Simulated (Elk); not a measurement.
# Momentum density of TiO$_{2}$ (I4_1/amd)

```yaml
crystal:
  lattice:
    - [-1.89210, 1.89210, 4.75730]
    - [1.89210, -1.89210, 4.75730]
    - [1.89210, 1.89210, -4.75730]
  atoms:
    - { symbol: Ti, position: [0.00000, 0.00000, 0.00000] }
    - { symbol: Ti, position: [0.75000, 0.25000, 0.50000] }
    - { symbol: O, position: [0.20810, 0.20810, 0.00000] }
    - { symbol: O, position: [0.95810, 0.45810, 0.50000] }
    - { symbol: O, position: [0.54190, 0.04190, 0.50000] }
    - { symbol: O, position: [0.79190, 0.79190, 0.00000] }
```

Level of theory, where no other is named: LDA, all-electron APW+lo in Elk 11.2.3 with local patches, scalar-relativistic. k mesh 8×8×8, Fermi-Dirac smearing of 0.027 eV, RKmax 7.5. Cell and positions are as listed in the database, not relaxed.

The momentum density of the 48 electrons in bands (cores left out) is summed up to 8 bohr⁻¹ and integrated over planes: J(p) = ∬ ρ(p) d²p⊥, in electrons a cell per bohr⁻¹, impulse approximation, no correlation correction.

What are the directional profiles (Cartesian directions)?

```
p (bohr⁻¹)    J[x]    J[z]
      0.00  18.243  18.211
      0.25  17.664  17.794
      0.50  16.201  16.350
      0.75  13.707  13.837
      1.00  10.498  10.199
      1.25   7.678   7.484
      1.50   5.715   5.705
      1.75   3.675   3.865
      2.00   2.309   2.348
      2.25   1.629   1.569
      2.50   1.237   1.201
      2.75   0.958   0.924
      3.00   0.732   0.726
      3.25   0.568   0.577
      3.50   0.397   0.414
      3.75   0.295   0.285
      4.00   0.239   0.235
```

How many electrons have |p| along the first direction under 4 bohr⁻¹, and how large is the anisotropy?

Twice the area under J[x] is 46.25 (the cutoff trims the planes, and the coarse grid in p adds an error of a per cent or so) of 48; the rest lies at higher momentum, in the tails that orthogonality to the cores and any tightly bound shells give, or beyond the cutoff. Against J[x], the largest difference is J[z] − J[x] near p = 1.00, -0.300, or -1.6 % of J(0).

What does TB-mBJ change at p = 0?

J[x](0) goes from 18.243 to 17.890.

Known limits: this read-out of Elk was held against a second program or published values on a few crystals only.

Timing: two timed runs behind this (inputs of 6 atoms) needed 7.4 min of wall time each, on 2 threads of Arm Neoverse V1. Launch command: `OMP_NUM_THREADS=2 elk`. The hosts were shared with other jobs.
